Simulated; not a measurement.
This input for Na2Au was spoiled on purpose:

```yaml
crystal:
  lattice:
    - [-3.7149195258, 3.7149195258, 2.8116511546]
    - [3.7149195258, -3.7149195258, 2.8116511546]
    - [3.7149195258, 3.7149195258, -2.8116511546]
  atoms:
    - { symbol: Na, position: [0.172560823675, 0.672560823675, 0.84512164735] }
    - { symbol: Na, position: [0.672560823675, 0.827439176325, 0.5] }
    - { symbol: Na, position: [0.827439176325, 0.327439176325, 0.15487835265] }
    - { symbol: Na, position: [0.327439176325, 0.172560823675, 0.5] }
    - { symbol: Au, position: [0.75, 0.75, 0.0] }
    - { symbol: Au, position: [0.25, 0.25, 0.0] }
basis:
  ecutwfc: "30 meV"
  ecutrho_ratio: 4
kpoints:
  mp_grid: { grid: [6, 6, 6] }
hamiltonian:
  xc: pbe
scf:
  occupations: { method: gaussian, width: 0.05 }
  max_iter: 100
output:
  forces: true
  stress: true
```

Launched as:
```sh
dft run input.yaml --threads 4 --pin off --max-ram 7168MiB --backend cpu --events-out ev --progress --plain --runs-dir out
```

**Question.** What is wrong with it?

**Answer.** A cutoff in the wrong unit. Against the sound input: basis.ecutwfc: 420 → "30 meV" (the cap on iterations is only a precaution).

What the program printed:

```
Error: inconsistent input (basis.ecutwfc, kpoints): the smallest per-k basis holds n_pw = 0 plane waves (k-point 1, counted from 0 among those solved) but the deck needs at least 38 band(s) per channel, and no run solves more bands than the smallest per-k basis has plane waves; raise basis.ecutwfc until the smallest per-k basis, which caps the automatic band count, holds at least 38 plane waves
```

The input was refused before any iteration. Run time: 0.05 s on 4 threads of Arm Neoverse V2, with other jobs on the host, peak memory 0.072 GiB. The run before the change (PBE, 420 eV, 6×6×6 mesh) gave:

```tsv
run	P (GPa)	gap on the mesh (eV)	cell moment (μB)	largest force component (eV/Å)
sound	0.0	metal	–	0.000
```

The chain of runs began from a cell as deposited in COD, expanded in volume.
